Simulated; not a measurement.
Space group P-3m1 (No. 164). a = 2.980 Å, b = 2.980 Å, c = 5.775 Å, α = 90.00°, β = 90.00°, γ = 120.00°
```csv
atom,site,symmetry,x,y,z
Ag,2d,3m.,0.6667,0.3333,0.3076
F,1a,-3m.,0.0000,0.0000,0.0000
```

Equation of state of this Ag$_{2}$F structure (not necessarily the ground state), with shape and atoms relaxed at each volume where symmetry leaves them free. It has no gap at any of these volumes. These are results of an electronic-structure code, DFT PBE+D3(BJ), scalar-relativistic, plane waves, PAW, not measurements.

Settings: cutoff 420 eV, Γ-centred mesh 18×18×8 on the computed 3-atom cell, Gaussian smearing of 0.10 eV; no spin polarisation.

```json
{"V (Å³/atom)": "13.024", "E − E(largest V) (meV/atom)": "46.17", "P (GPa)": "16.43"}
{"V (Å³/atom)": "13.468", "E − E(largest V) (meV/atom)": "8.42", "P (GPa)": "11.02"}
{"V (Å³/atom)": "13.912", "E − E(largest V) (meV/atom)": "-15.72", "P (GPa)": "6.59"}
{"V (Å³/atom)": "14.356", "E − E(largest V) (meV/atom)": "-28.74", "P (GPa)": "2.98"}
{"V (Å³/atom)": "14.800", "E − E(largest V) (meV/atom)": "-32.70", "P (GPa)": "0.00"}
{"V (Å³/atom)": "15.245", "E − E(largest V) (meV/atom)": "-29.28", "P (GPa)": "-2.42"}
{"V (Å³/atom)": "15.689", "E − E(largest V) (meV/atom)": "-19.88", "P (GPa)": "-4.37"}
{"V (Å³/atom)": "16.281", "E − E(largest V) (meV/atom)": "0.00", "P (GPa)": "-6.36"}
```

**Question.** Fit a third-order Birch–Murnaghan equation to E(V).

**Answer.** V0 = 14.80 Å³/atom, B0 = 88 GPa, B0' = 5.9.

Spin polarisation was left out, and a magnetic state may lie lower.

Wall times with 3 atoms in the input, where recorded: PBE+D3(BJ) fixed-volume relaxation (7 runs), 36 to 52 s each; PBE+D3(BJ) cell relaxation, 86 s. They ran on one thread (processor not recorded). The times give a sense of scale, and aren't a controlled comparison. The program was a development build.
